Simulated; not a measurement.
## One relaxed cell of Al2ZnTe4 at several levels

A database entry relaxed whole under r2SCAN at zero pressure (I-4, No. 82):

```xyz
7
Lattice="-3.0203 3.0203 5.9569 3.0203 -3.0203 5.9569 3.0203 3.0203 -5.9569" Properties=species:S:1:pos:R:3 pbc="T T T"
Al    0.0000    0.0000    5.9569
Al    0.0000    3.0203    2.9785
Zn    0.0000    0.0000    0.0000
Te    1.5884    1.4573    1.5697
Te   -1.5630    1.4319    4.3872
Te    1.4319    1.5630    7.5267
Te    1.5630   -1.4319    4.3872
```

Its volume is 31.05 Å³ an atom, +3.1 % against the entry's 30.12, which is old or was flagged in a check.

Single points on this cell with plane-wave PAW DFT (r2SCAN 500 eV, hybrids 420 eV; fermi-dirac occupations of width 0.020 eV; no moments): r2SCAN on a 6×6×6 Γ-centred mesh; r2SCAN with spin-orbit coupling on a 4×4×4 Γ-centred mesh; HSE06 on a 4×4×4 Γ-centred mesh; PBE0 on a 4×4×4 Γ-centred mesh.

What does each level give for gap and charges?

The runs give:

| level | gap (eV), or kind | pressure (GPa) | Bader charge of Al (e) | Bader charge of Zn (e) | Bader charge of Te (e) |
| --- | --- | --- | --- | --- | --- |
| r2SCAN | 2.15 | 0.0 | +1.98 | +0.60 | -1.14 |
| r2SCAN with spin-orbit coupling | 1.89 | 0.1 | +1.98 | +0.60 | -1.14 |
| HSE06 | 2.52 | 0.0 | +1.97 | +0.64 | -1.14 |
| PBE0 | 3.16 | -0.1 | +1.98 | +0.64 | -1.15 |

Under r2SCAN the gap is 2.15 eV, over mesh and band path. HSE06 moves it by +0.37 eV and PBE0 by +1.01 eV; PBE0 keeps its exact exchange at long range, which widens the gap over HSE06's by 0.64 eV on their common mesh. Spin-orbit coupling moves the r2SCAN gap by -0.26 eV, which the hybrid values lack.

Caveats: the relaxation kept the start's symmetry; HSE06 is read on its mesh and at the zone's corners, PBE0 on its mesh alone; hybrid pressures are good to a few tenths of a GPa; pressure is positive in compression.

Time and hardware: 5 timed runs behind this (inputs of 7 atoms) took 54 s to 4.8 min of wall time each (median 2.3 min), on 2 threads of AMD EPYC 9R45 (Zen 5). Launch command: `dft run input.yaml --threads 2 --pin off --max-ram 5632MiB --backend cpu --events-out ev --progress --plain --runs-dir out`. The hosts were shared, so the times are rough. The program was a development build.
